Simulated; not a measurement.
## Calculated field gradients at the nuclei for VO₂ under strain

The cell is a structure deposited in the COD, relaxed with PBE at fixed cell and then changed (z stretched by 3 %, ions relaxed).

```
V O
1.0
     5.34887    0.00000    0.00000
     0.00000    4.51700    0.00000
    -2.29198    0.00000    5.00769
V O
4 8
Direct
  0.24901 0.00398 0.22231
  0.75099 0.50398 0.27769
  0.75099 0.99602 0.77769
  0.24901 0.49602 0.72231
  0.10371 0.79743 0.90123
  0.89629 0.29743 0.59877
  0.89629 0.20257 0.09877
  0.10371 0.70257 0.40123
  0.40283 0.30295 0.09764
  0.59717 0.80295 0.40236
  0.59717 0.69705 0.90236
  0.40283 0.19705 0.59764
```

Atom numbers follow the list; atoms alike are taken as one site, whose name carries the number of the first.

Computed with an electronic-structure code: DFT, PBE, plane waves and PAW, scalar-relativistic, collinear spin, 420 eV cutoff, Γ-centred 8×8×8 k-points, Fermi–Dirac smearing 0.05 eV. Start moments as typed (μB): 1 on each V, none on the rest.

C_Q = eQV_zz/h, which is 24.18 MHz for Q = 1 b and V_zz = 10²¹ V/m²; η = (V_xx − V_yy)/V_zz.

51V: I = 7/2, Q = -52.00 mb; 17O: I = 5/2, Q = -25.58 mb. Q values from Pyykkö, Mol. Phys. 116, 1328 (2018).

```json
{"site": "V", "atoms (order as listed)": "1, 2, 3, 4", "first shell": "6 O at 1.86–2.07 Å", "V_zz (10²¹ V/m²)": "-1.52", "η": "0.68", "C_Q (MHz)": "1.92"}
{"site": "O5", "atoms (order as listed)": "5, 6, 7, 8", "first shell": "3 V at 1.86–2.02 Å", "V_zz (10²¹ V/m²)": "-2.94", "η": "0.54", "C_Q (MHz)": "1.82"}
{"site": "O9", "atoms (order as listed)": "9, 10, 11, 12", "first shell": "3 V at 1.86–2.07 Å", "V_zz (10²¹ V/m²)": "-2.87", "η": "0.63", "C_Q (MHz)": "1.77"}
```

At O5 and O9 V_zz stands upright on the plane through its three neighbours (within 11°) in each case.

With no gap above 0.1 eV, as in a metal, the gradients converge slowly in k; expect changes of a tenth or more on a denser mesh. Semilocal functionals can leave a metal where correlation in the d or f shell opens a gap in the real compound, and that would change the values at and beside V. All moments are parallel here, as the start or the cell imposes; many such compounds order antiparallel, where fields and spin densities carried over to other atoms largely cancel. The magnetic order is the one that the run reached from its start moments, not necessarily the measured one.

The run behind this (12 atoms in its input) took 3.6 min (wall time) on 4 threads of AMD EPYC 7B13 (Zen 3), with a peak memory of 2.4 GiB. Command: `dft run input.yaml --threads 4 --pin off --max-ram 8192MiB --backend cpu --events-out ev --progress --plain --runs-dir out`. The host was shared, and the program was a development build.
